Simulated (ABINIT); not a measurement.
Crystal: TiMo.

```
Mo Ti
1.0
     1.59357   -2.36042    0.00000
     1.59357    2.36042    0.00000
     0.00000    0.00000    4.25072
Mo Ti
1 1
Direct
  0.00000 0.00000 0.00000
  0.50000 0.50000 0.50000
```

The cell comes from a database or a generator and needn't be the stable form of this composition.

```yaml
Program: ABINIT 10.8.3 (patched build)
Task: relaxation of cell and atoms
Functional: r2SCAN
Potentials_or_basis: JTH PAW PBE v2.0
Cutoff: 490 eV
k_mesh: 7 × 7 × 4
Occupations: fermi-dirac, width 0.05 eV
Spin: no spin polarisation
```

At the start: pressure -2.1 GPa; volume 15.99 Å³/atom.

Where does the relaxation end?

Over 10 steps the energy falls by 3.1 meV/atom and the volume is 15.82 Å³/atom (-1.1 %); space group Cmmm (No. 65, to 0.05 Å).

Step by step:
```csv
step,energy change (eV),largest force (eV/Å),pressure (GPa),volume (Å³)
1,0.0000,0.0000,-2.09,31.98
2,-0.0022,0.0000,-0.90,31.77
3,-0.0034,0.0000,0.74,31.50
4,-0.0037,0.0000,0.87,31.49
5,-0.0057,0.0000,0.34,31.58
6,-0.0062,0.0000,0.06,31.63
7,-0.0062,0.0000,-0.02,31.64
8,-0.0063,0.0000,-0.07,31.65
9,-0.0063,0.0000,-0.04,31.64
10,-0.0063,0.0000,0.00,31.64
```

Final structure:
```
Mo Ti
1.0
     1.57388   -2.32652    0.00000
     1.57388    2.32652    0.00000
     0.00000    0.00000    4.31986
Mo Ti
1 1
Cartesian
  0.0000 0.0000 0.0000
  1.5739 0.0000 2.1599
```

Caveat: the k mesh is coarse (spacing up to 0.37 Å⁻¹), so the values aren't converged; the PAW data sets were made with another functional, which shifts forces and pressure a little.

Cost: the r2SCAN cell relaxation behind this (2 atoms in its input) took 11 min (wall time) on one thread of Arm Neoverse V1. Launch command: `abinit run.abi > log 2>&1`. The host was shared, so the time is rough.
